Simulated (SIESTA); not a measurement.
The system is Al2O3 (Corundum).

```
CELL_PARAMETERS angstrom
2.38025 1.37424 4.33187
-2.38025 1.37424 4.33187
0.00000 -2.74848 4.33187
ATOMIC_POSITIONS crystal
Al 0.85216 0.85216 0.85216
Al 0.64784 0.64784 0.64784
Al 0.14784 0.14784 0.14784
Al 0.35216 0.35216 0.35216
O 0.05668 0.75000 0.44332
O 0.75000 0.44332 0.05668
O 0.44332 0.05668 0.75000
O 0.94332 0.25000 0.55668
O 0.25000 0.55668 0.94332
O 0.55668 0.94332 0.25000
```

Program: SIESTA 5.4.2. Alike in all runs: task band structure; no spin polarisation; cell as given; k mesh 7 × 7 × 7; smearing fermi-dirac 0.05 eV; grid cutoff 800 Ry.

**Question.** Order these runs on this cell by their pressure, lowest first.
A. level PBEsol; potentials or basis PseudoDojo 0.4 standard (PBEsol files), DZP (energy shift 0.003 Ry); energy shift 0.003 Ry
B. level PBE; potentials or basis PseudoDojo 0.4 standard (PBE files), TZP (energy shift 0.01 Ry); energy shift 0.01 Ry
C. level PBE; potentials or basis PseudoDojo 0.4 standard (PBE files), SZ (energy shift 0.003 Ry); energy shift 0.003 Ry

**Answer.** A (3.3 GPa), B (7.7 GPa), C (33.4 GPa).

Caveats: the basis of atomic orbitals isn't converged, which shifts pressures, moduli and gaps; the basis has no polarisation orbitals (some runs); the pressure on the cell as given is tens of GPa (some runs).

Wall times with 10 atoms in the input: PBE band structure (2 runs), 68 s to 4.3 min each; PBEsol band structure, 6.3 min. They ran on one thread of Intel Xeon 6975P-C (Granite Rapids). Launch command: `siesta Al2O3.fdf > Al2O3.out 2>&1`. The times give a sense of scale, and aren't a controlled comparison. The hosts were shared with other jobs, which can slow a run.
